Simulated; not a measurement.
HfRh$_{3}$, DFT, PBEsol, PAW with the program's default frozen-core files, scalar-relativistic, run on 1 thread of Arm Neoverse V1 on a shared host.

The geometry is COD entry 1537856, unchecked; take it as a test cell. The listed cell was then made from it by scaling, straining or moving an atom.

Command: `dft run input.yaml --threads 1 --pin off --max-ram 4096MiB --backend cpu --events-out ev --progress --plain --runs-dir out`

```yaml
crystal:
  lattice:
    - [3.884750887, 0.0, 0.0]
    - [0.0, 3.884750887, 0.0]
    - [0.0, 0.0, 3.884750887]
  atoms:
    - { symbol: Hf, position: [0.0, 0.0, 0.0] }
    - { symbol: Rh, position: [0.0, 0.5, 0.5] }
    - { symbol: Rh, position: [0.5, 0.0, 0.5] }
    - { symbol: Rh, position: [0.5, 0.5, 0.0] }
kpoints:
  mp_grid: { grid: [9, 9, 9] }
scf:
  occupations: { method: fermi_dirac, width: 0.05 }
hamiltonian:
  xc: pbesol
  pseudopotentials: { kind: paw }
output:
  forces: true
  stress: true
  eigenvalues: true
  efg: { contact_densities: true }
```

How large is the problem that the program sets up?

35 irreducible k-points, 1189 plane waves at Γ, 47 bands.

About how long does it take, and how much memory does it use?

8 s of wall time for 7 SCF iterations, with a peak of 0.45 GiB. Times on shared machines scatter by tens of per cent.

And the same cell and mesh by all-electron PAW (datasets made for this crystal), asked for forces, stress, eigenvalues, efg, on the same hardware?

39 s, peak memory 0.97 GiB.
